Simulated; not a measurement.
**ScCuO2: reading a single point**

```
Cu Sc O
1.0
     3.19714    0.00000    0.00000
    -1.59857    2.76880    0.00000
     0.00000    0.00000   11.29659
Cu Sc O
2 2 4
Direct
  0.33330 0.66670 0.25000
  0.66660 0.33330 0.75000
  0.00000 0.00000 0.00000
  0.00000 0.00000 0.50000
  0.33330 0.66670 0.08976
  0.66660 0.33330 0.58976
  0.33330 0.66670 0.41024
  0.66670 0.33340 0.91024
```

The numbers come from plane-wave PAW DFT: r2SCAN, with U_eff = 2.33 eV on Cu d (all-electron-ortho-atomic projectors), no spin polarisation, 500 eV, 9×9×3 Γ-centred k points, cold occupations (width 0.0983 eV). Nothing was relaxed.

(1) Describe some of the short contacts.

(2) What does the stress say?

(3) Where is the largest force?

(4) Metal or insulator? Give the gap.

Origin: a database entry at a rescaled volume.

## Answers

(1) Cu–O at 1.81 Å: least valence density 0.89 e/Å³ and ELF 0.23 there. Sc–O at 2.11 Å: least valence density 0.49 e/Å³ and ELF 0.15 there. Both are smooth PAW fields, read partly inside the augmentation spheres.

(2) The pressure is 3.2 GPa (compression positive), so with the atoms held at these fractions the cell would first expand. The principal stresses 2.1, 2.1, 5.6 GPa differ, so its shape would change too.

(3) The largest is on O5 (and as large on other atoms): 0.23 eV/Å, components (0.00, 0.00, -0.23). It makes 180° with the line to a nearest neighbour, Cu1 at 1.81 Å, pointing away from it.

(4) The gap is 2.93 eV, indirect (the least direct gap found is 2.97 eV).

Time and hardware: the run behind this (8 atoms in its input) took 87 s (wall time) on one thread (processor not recorded). The program was a development build.
